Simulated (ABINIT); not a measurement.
Input of an ABINIT 10.8.3 (patched build) run:

File run.abi:

```
# Pseudopotentials
pp_dirpath "./"
pseudos "Sn.GGA_PBE-JTH.xml, S.GGA_PBE-JTH.xml"

# Structure
acell 6.8767133675 6.8767133676 11.0889128993
rprim
     1.0000000000     0.0000000000     0.0000000000
    -0.5000000000     0.8660254038     0.0000000000
     0.0000000000     0.0000000000     1.0000000000
ntypat 2
znucl 50 16
natom 3
typat 1 2 2
xcart
     0.0000000000     0.0000000000     0.0000000000
     3.4383566841     1.9851361568     8.3166846745
    -0.0000000003     3.9702723141     2.7722282248

# Plane-wave basis
ecut 26.0
pawecutdg 48.0
pawxcdev 0

# k points
kptopt 1
ngkpt 8 8 5
nshiftk 1
shiftk 0.0 0.0 0.0

# Exchange and correlation
ixc 15

# Bands and occupations
nband 17
occopt 3
tsmear 0.05 eV

# SCF cycle
nstep 100
tolvrs 1.0e-9

# Output
iomode 3
prtwf 0
prteig 0
prtebands 0
prtden 1
prtvha 1
prtvclmb 1
prtpot 1
```

Potentials or basis: JTH PAW PBE v2.0.

Run with:

```bash
$ abinit run.abi > log 2>&1
```

(1) Estimate the band gap on the k mesh.

(2) Estimate the pressure.

(3) Estimate the largest force.

## Answers

(1) 1.55 eV, indirect (least direct gap 2.02 eV).

(2) 6.1 GPa.

(3) 0.274 eV/Å.

Caveat: the PAW data sets were made with another functional, which shifts forces and pressure a little; spin-orbit coupling is left out, which moves the levels of the heavy elements; an odd mesh through Γ misses points on the zone boundary, where band edges often lie; this functional lacks dispersion, which binds the layers, so the pressure and a relaxed spacing across them are unreliable.

Cost: the RPBE single point behind this (3 atoms in its input) took 55 s (wall time) on one thread of Arm Neoverse V2. The host was shared with other jobs.
